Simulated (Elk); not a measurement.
## A series in volume per atom on Si

Results calculated with Elk 11.2.3 patched, not measured. All-electron APW+lo DFT of a crystal at fixed atoms; Kohn-Sham levels at symmetry points; band -1 is the highest filled and +1 the lowest empty one at that point, spin up along a +z start moment, with the sphere and l that carry most of the state.

Cell of the first row (space group Fd-3m, No. 227):
```
cell vectors (Å)
   0.0000     2.6600     2.6600
   2.6600     0.0000     2.6600
   2.6600     2.6600     0.0000
atoms (fractions of the cell vectors)
Si  0.50000  0.50000  0.50000
Si  0.75000  0.75000  0.75000
```

Settings of every row: method all-electron APW+lo; functional PBE; relativity scalar; k mesh 9x9x9; filling fermi-dirac; smearing width 0.0272 eV; radius times cutoff 8; density cutoff 16 1/bohr; wave l max 10; potential l max 7; inner l max 3; radial mesh scale 2; empty states per atom 8; radial step 4; loop limit 120; point nuclei yes; added local orbitals Si d.

Atom:
```csv
element,start moment (sign of the seed field),sphere radius (Å)
Si,0,1.0795
Si,0,1.0795
```

Limits: semilocal functionals tend to give too small a gap.

```csv
row,volume per atom (Å³),band gap (eV),smallest direct gap on path (eV)
1,18.822,0.455,2.582
2,19.222,0.497,2.575
3,19.623,0.538,2.567
4,19.823,0.557,2.563
5,20.023,0.575,2.559
6,20.224,0.593,2.555
7,20.424,?,?
8,20.824,0.645,2.543
9,21.225,0.677,2.478
```

Question: what band gap should row 7 give?

Worked fit of band gap. Take t = volume per atom − 20, in Å³. The shown rows have t = -1.178, -0.778, -0.377, -0.177, 0.023, 0.224, 0.824, 1.225. Least squares give band gap = 0.5732 + 0.09258 × t − 0.00648 × t² eV; a straight line predicts inner rows, each left out in turn, worse (root mean square 0.0031 against 0.00055 eV). The rows lie off it by 0.000, 0.000, 0.001, 0.000, 0.000, -0.001, 0.000, 0.000. The withheld row has t = 0.424, so the fit gives 0.5732 + 0.09258 × (0.424) − 0.00648 × (0.424)² = 0.611 eV.

The calculation gave 0.611 eV. The fit meets it to the printed digit.

The other values of row 7: smallest direct gap on path 2.551 eV.

Time and hardware: 9 timed runs behind this (inputs of 2 atoms) needed 22 to 63 s of wall time each (median 33 s), on one thread of Arm Neoverse N1 or Arm Neoverse V1. Launch command: `OMP_NUM_THREADS=1 elk`. The hosts were shared with other jobs, which can slow a run.
